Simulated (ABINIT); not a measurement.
Crystal: TiMo.

```
CELL_PARAMETERS angstrom
1.59357 -2.36042 0.00000
1.59357 2.36042 0.00000
0.00000 0.00000 4.25072
ATOMIC_POSITIONS crystal
Mo 0.00000 0.00000 0.00000
Ti 0.50000 0.50000 0.50000
```

The cell comes from a database or a generator and needn't be the stable form of this composition.

| Item | Value |
| --- | --- |
| Program | ABINIT 10.8.3 (patched build) |
| Task | single point |
| Functional | PBE |
| Potentials or basis | JTH PAW PBE v2.0 |
| Cutoff | 408 eV |
| k mesh | 10 × 10 × 6 |
| Occupations | fermi-dirac, width 0.05 eV |
| Spin | no spin polarisation |

On this cell: pressure 0.0 GPa; largest force under 0.003 eV/Å; band gap on the k mesh none (metal or under the smearing width).

The same run follows on a disturbed copy (atoms moved at random, drawn with an rms of 0.05 Å):

```
Mo Ti
1.0
     1.59357   -2.36042    0.00000
     1.59357    2.36042    0.00000
     0.00000    0.00000    4.25072
Mo Ti
1 1
Direct
  0.00842 0.00481 0.00563
  0.50073 0.49163 0.49888
```

**Question.** What changes?

**Answer.** The energy (extrapolated to zero smearing) moves by +3.0 meV/atom; pressure 0.1 GPa; largest force 0.265 eV/Å; band gap on the k mesh none (metal or under the smearing width).

Forces in eV/Å, atoms in the order of the input:
```
Mo  -0.205 -0.040 -0.163
Ti   0.205  0.040  0.163
```

Stress tensor (GPa, compression positive):
```
 0.15 -0.02  0.06
-0.02 -1.31  0.01
 0.06  0.01  1.34
```

Cost: of two timed runs behind this (PBE single point; inputs of 2 atoms), the shorter took 92 s of wall time and the longer 3.6 min, on one thread of Intel Xeon at 2.5 GHz (Skylake/Cascade Lake). Launch command: `abinit run.abi > log 2>&1`. The hosts were shared, so the times are rough.
